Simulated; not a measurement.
YVO4:

```xyz
12
Lattice="-3.5500 3.5500 3.1350 3.5500 -3.5500 3.1350 3.5500 3.5500 -3.1350" Properties=species:S:1:pos:R:3 pbc="T T T"
Y     0.0000    3.5500    1.5675
Y     0.0000    0.0000    0.0000
V     3.5500    0.0000    1.5675
V     0.0000    0.0000    3.1350
O     1.3490    0.0000    4.0755
O     3.5500    1.3490    2.5080
O     2.2010    3.5500    0.9405
O     3.5500   -1.3490    2.5080
O     4.8990    0.0000    0.6270
O     3.5500    2.2010   -0.9405
O     2.2010    0.0000    0.6270
O     0.0000    1.3490    2.1945
```

* Program: an electronic-structure code
* Task: relaxation of cell and atoms
* Functional: PBEsol
* Potentials or basis: built-in PAW
* Cutoff: 420 eV (not typed: the program's choice for these potentials)
* k mesh: 6 × 6 × 6
* Occupations: fermi-dirac, width 0.05 eV
* Spin: collinear spin, ferromagnetic start
* Starting moments: [0.0, 0.0, 2.0, 2.0, 0.0, 0.0, 0.0, 0.0, 0.0, 0.0, 0.0, 0.0] μB

At the start: volume 13.17 Å³/atom.

Q: Where does the relaxation end?

A: It ends after 9 steps and the volume is 13.13 Å³/atom (-0.3 %); space group I4_1/amd (No. 141, to 0.05 Å); moment 0.00 μB per cell.

The path:
```tsv
step	energy change (eV)	largest force (eV/Å)	volume (Å³)
1	0.0000	3.3590	158.04
2	-0.8710	0.7582	149.75
3	-1.2983	0.2481	155.57
4	-1.3285	0.1768	157.01
5	-1.3340	0.0305	157.63
6	-1.3340	0.0010	157.64
7	-1.3328	0.0011	157.64
8	-1.3330	0.0005	157.61
9	-1.3329	0.0005	157.61
```

Final structure:
```
CELL_PARAMETERS angstrom
-3.55404 3.55404 3.11954
3.55404 -3.55404 3.11954
3.55404 3.55404 -3.11954
ATOMIC_POSITIONS crystal
Y 0.75000 0.25000 0.50000
Y 0.00000 0.00000 0.00000
V 0.25000 0.75000 0.50000
V 0.50000 0.50000 0.00000
O 0.67481 0.85944 0.18462
O 0.60944 0.92481 0.68462
O 0.67481 0.49019 0.81538
O 0.24019 0.92481 0.31538
O 0.07519 0.75981 0.68462
O 0.14056 0.32519 0.81538
O 0.07519 0.39056 0.31538
O 0.50981 0.32519 0.18462
```

Caveat: the plane-wave basis is chosen anew once the cell has moved, so the energies of steps on either side of that aren't comparable; the pressure holds a Pulay correction of +0.6 GPa for the finite cutoff; the PAW data sets come from PBE, with cores solved anew for the run's functional, which leaves a small shift of forces and pressure; the starting moments weren't kept.

Cost: the PBEsol cell relaxation behind this (12 atoms in its input) took 2.2 min (wall time) on 4 threads of Arm Neoverse V1, with a peak memory of 0.86 GiB. Command: `dft run input.yaml --threads 4 --pin off --max-ram 11264MiB --backend cpu --events-out ev --progress --plain --runs-dir out`. The host was shared, so the time is rough. The program was a development build.
